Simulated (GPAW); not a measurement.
The system is WSeS, a slab with vacuum.

```xyz
6
Lattice="3.2478 0.0000 0.0000 -1.6239 2.8127 0.0000 0.0000 0.0000 22.7734" Properties=species:S:1:pos:R:3 pbc="T T T"
W     0.0000    1.8751   10.2781
W     0.0000    0.0000    3.4285
Se    0.0000    0.0000    8.5902
Se    0.0000    0.0000   11.9647
S     0.0000    1.8751    4.9669
S     0.0000    1.8751    1.8912
```

Base run:

* Program: GPAW 26.7.0
* Functional: PBEsol
* Potentials or basis: PAW data sets generated in the run's folder for this functional
* Cutoff: 600 eV
* Basis: pw
* k mesh: 6 × 6 × 1
* Occupations: fermi-dirac, width 0.05 eV
* Spin: no spin polarisation

Its results: band gap on the k mesh 0.79 eV, direct; largest force 0.113 eV/Å.

Q: The run is repeated on the same cell with these changes: functional from PBEsol to r2SCAN; potentials or basis from PAW data sets generated in the run's folder for this functional to GPAW PAW data sets (gpaw-data 1.2.1). What comes out?

A: Band gap on the k mesh 0.88 eV, direct; largest force 0.028 eV/Å.

Caveats: spin-orbit coupling is left out, which moves the levels of the heavy elements; the PAW data sets were made with another functional, which shifts forces and pressure a little (some runs).

Wall-clock times with 6 atoms in the input: PBEsol band structure, 5.2 min; r2SCAN band structure, 12 min. They ran on one thread of Intel Xeon Platinum 8488C (Sapphire Rapids). This isn't a like-for-like benchmark. The hosts were shared with other jobs.
